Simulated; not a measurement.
# CdSe: the change of energy above lowest point and pressure with volume scale

Free energy against uniform scaling of the volume at fixed shape and fractions; periodic cell, basis, potentials, k mesh and filling as listed. The results are calculated, by an electronic-structure code.

The cell before it is scaled or strained (space group Fm-3m, No. 225):
```
cell vectors (Å)
   0.0000     2.8740     2.8740
   2.8740     0.0000     2.8740
   2.8740     2.8740     0.0000
atoms (fractions of the cell vectors)
Cd  0.00000  0.00000  0.00000
Se  0.50000  0.50000  0.50000
```

Settings of every row: functional r2SCAN; dispersion none; potentials PAW; wave cutoff 653.07 eV; density cutoff 2612.3 eV; k mesh 5x5x5; k shift 0x0x0; occupations fixed; smearing width 0 eV; spin none.

Limits: coarse k mesh, up to 40 meV an atom off; the cell comes from a prototype or a list of computed structures and needn't be the stable phase.

```
row  volume scale  V (Å³/atom)  energy above lowest point (meV/atom)  pressure (GPa)
  1          0.88        20.89                                  51.2            8.53
  2          0.92        21.84                                  14.1            4.17
  3          0.96       22.789                                     0            0.73
  4             1       23.739                                   4.1           -1.99
  5          1.04       24.688                                  22.5           -4.14
  6          1.08       25.638                                  52.2           -5.83
  7          1.12       26.588                                     ?               ?
```

Question: what energy above lowest point and pressure should row 7 give?

Worked fit of energy above lowest point. Take u = (V_r/V)^(2/3) − 1 with V_r = 23.264 Å³ an atom, which is twice the finite (Eulerian) strain; such expansions in the strain, on which the Birch-Murnaghan equation of state is built, carry the rest volume and the bulk modulus. The shown rows have u = 0.07439, 0.04301, 0.01385, -0.01338, -0.03883, -0.06273. Least squares give energy above lowest point = 0.05 − 155.8 × u + 11030 × u² + 4144 × u³ meV/atom; a parabola predicts inner rows, each left out in turn, worse (root mean square 0.43 against 0.032 meV/atom). All shown rows lie on it to the printed digit. Its lowest point lies at u = 0.0070, or V = 23.02 Å³ an atom, and the curvature there gives the bulk modulus at fixed shape and fractions, B = (4/9)(1 + u)² E″(u)/V = 69.7 GPa. The withheld row has u = -0.08519, so the fit gives 0.05 − 155.8 × (-0.08519) + 11030 × (-0.08519)² + 4144 × (-0.08519)³ = 90.8 meV/atom.

The calculation gave 90.9 meV/atom. The fit lies 0.1 meV/atom (0.11 % of the column's range) below it, one unit of the last digit. This row lies beyond the range of the fit.

Worked fit of pressure. Take u = (V_r/V)^(2/3) − 1 with V_r = 23.264 Å³ an atom, which is twice the finite (Eulerian) strain; such expansions in the strain, on which the Birch-Murnaghan equation of state is built, carry the rest volume and the bulk modulus. The shown rows have u = 0.07439, 0.04301, 0.01385, -0.01338, -0.03883, -0.06273. Least squares give pressure = −0.711 + 99.75 × u + 307.4 × u² + 290 × u³ GPa; a parabola predicts inner rows, each left out in turn, worse (root mean square 0.031 against 0.0027 GPa). All shown rows lie on it to the printed digit. The pressure vanishes at u = 0.0070, or V = 23.02 Å³ an atom, and there the bulk modulus at fixed shape and fractions is B = −V dP/dV = (2/3)(1 + u) dP/du = 69.9 GPa. The withheld row has u = -0.08519, so the fit gives −0.711 + 99.75 × (-0.08519) + 307.4 × (-0.08519)² + 290 × (-0.08519)³ = -7.16 GPa.

The calculation gave -7.16 GPa. The fit meets it to the printed digit. This row lies beyond the range of the fit.

Run times: 7 timed runs behind this (inputs of 2 atoms) took 2.2 to 2.5 s of wall time each (median 2.3 s), on one thread of Arm Neoverse V2. The hosts were shared, and the program was a development build.
